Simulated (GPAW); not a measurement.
Wanted: an ASE script for a GPAW 26.7.0 run.

```yaml
Task: single point
Functional: TB-mBJ
Potentials_or_basis: GPAW PAW data sets for LDA (gpaw-data 1.2.1)
Cutoff: 800 eV
Basis: pw
k_mesh: 4 × 4 × 4
Occupations: fermi-dirac, width 0.05 eV
Spin: no spin polarisation
Maxiter: 150
```

The system is SiO2.

```
CELL_PARAMETERS angstrom
5.06109 0.00000 0.00000
-2.53054 4.38303 0.00000
0.00000 0.00000 5.54050
ATOMIC_POSITIONS crystal
Si 0.50000 0.00000 0.00000
Si 0.50000 0.50000 0.33333
Si 0.00000 0.50000 0.66667
O 0.41726 0.20863 0.16667
O 0.79137 0.20863 0.83333
O 0.20863 0.41726 0.50000
O 0.58274 0.79137 0.16667
O 0.20863 0.79137 0.83333
O 0.79137 0.58274 0.50000
```

The cell comes from a database or a generator and needn't be the stable form of this composition.

The input as run:

run.py

```python
from ase import Atoms
from ase.dft.bandgap import bandgap
from ase.io import write
from gpaw import GPAW, PW

atoms = Atoms(['Si', 'Si', 'Si', 'O', 'O', 'O', 'O', 'O', 'O'],
              cell=[[5.0610887587, 0.0, 0.0],
                    [-2.5305443793, 4.3830314358, 0.0],
                    [0.0, 0.0, 5.54050141]],
              scaled_positions=[[0.5, 0.0, 0.0],
                                [0.5, 0.5, 0.3333333333],
                                [0.0, 0.5, 0.6666666667],
                                [0.41725657, 0.208628285, 0.1666666667],
                                [0.791371715, 0.208628285, 0.8333333333],
                                [0.208628285, 0.41725657, 0.5],
                                [0.58274343, 0.791371715, 0.1666666667],
                                [0.208628285, 0.791371715, 0.8333333333],
                                [0.791371715, 0.58274343, 0.5]],
              pbc=True)

calc = GPAW(mode=PW(800),
            xc='TB09',
            kpts={'size': (4, 4, 4), 'gamma': True},
            occupations={'name': 'fermi-dirac', 'width': 0.05},
            nbands=43,
            convergence={'density': 1e-05, 'energy': 1e-05},
            eigensolver='cg',
            maxiter=150,
            txt='gpaw.txt')
atoms.calc = calc
energy = atoms.get_potential_energy()
calc.write('gs.gpw')
write('result.traj', atoms)
print('Fermi level:', round(calc.get_fermi_level(), 4), 'eV')
print(f'Gap: {bandgap(calc)[0]:.4f} eV, direct: {bandgap(calc, direct=True)[0]:.4f} eV')
```

Potentials or basis: GPAW PAW data sets for LDA (gpaw-data 1.2.1), pw.

Run with:

```bash
$ OMP_NUM_THREADS=1 python run.py
```

Results of the run:

- Band gap on the k mesh: 8.70 eV, indirect (least direct gap 8.87 eV)

Caveat: a model potential gives levels but no total energy.

Wall time 30 min on 1 thread of Intel(R) Xeon(R) Processor @ 2.50GHz (Skylake/Cascade Lake), with other jobs on the host, peak memory 0.43 GiB.
